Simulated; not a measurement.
## CrBr2: the effect of starting spin order

CrBr2:

```xyz
3
Lattice="3.7447 -1.8311 0.0000 3.7447 1.8311 0.0000 -0.7268 0.0000 6.4659" Properties=species:S:1:pos:R:3 pbc="T T T"
Br    2.0956    0.0000    4.9579
Br    4.6669    0.0000    1.5080
Cr    0.0000    0.0000    0.0000
```

The cell is a database's computed one.

Alike in all runs:

```yaml
Program: an electronic-structure code
Task: single point
Functional: PBEsol
Potentials_or_basis: built-in PAW
Cutoff: "420 eV (not typed: the program's choice for these potentials)"
k_mesh: 8 × 8 × 4
Occupations: fermi-dirac, width 0.05 eV
```

Problem. One run gave: energy over the lowest run 776.3 meV/atom; final net moment 0.00 μB; final largest site moment 0.00 μB. Which starting spin order did it use?
A. fm
B. spin off
C. ferromagnetic start, larger moments
D. random

Solution. B.

| starting spin order | spin | starting moments | energy over the lowest run (meV/atom) | final net moment (μB) | final largest site moment (μB) |
| --- | --- | --- | --- | --- | --- |
| spin off | no spin polarisation | - | 776.3 | 0.00 | 0.00 |
| fm | collinear spin, ferromagnetic start | [0.0, 0.0, 3.0] μB | 0.0 | 4.00 | 3.50 |
| random | collinear spin, random start | [0.0, 0.0, 0.36] μB | 0.0 | 4.00 | 3.50 |
| ferromagnetic start, larger moments | collinear spin, ferromagnetic start | [0.0, 0.0, 4.5] μB | 0.0 | 4.00 | 3.50 |

Time and hardware: 4 timed runs behind this (PBEsol single point; inputs of 3 atoms) needed 3.5 to 10 s of wall time each, on 2 threads of Arm Neoverse V2. Launch command: `dft run input.yaml --threads 2 --pin off --max-ram 5632MiB --backend cpu --events-out ev --progress --plain --runs-dir out`. The hosts were shared with other jobs. The program was a development build.
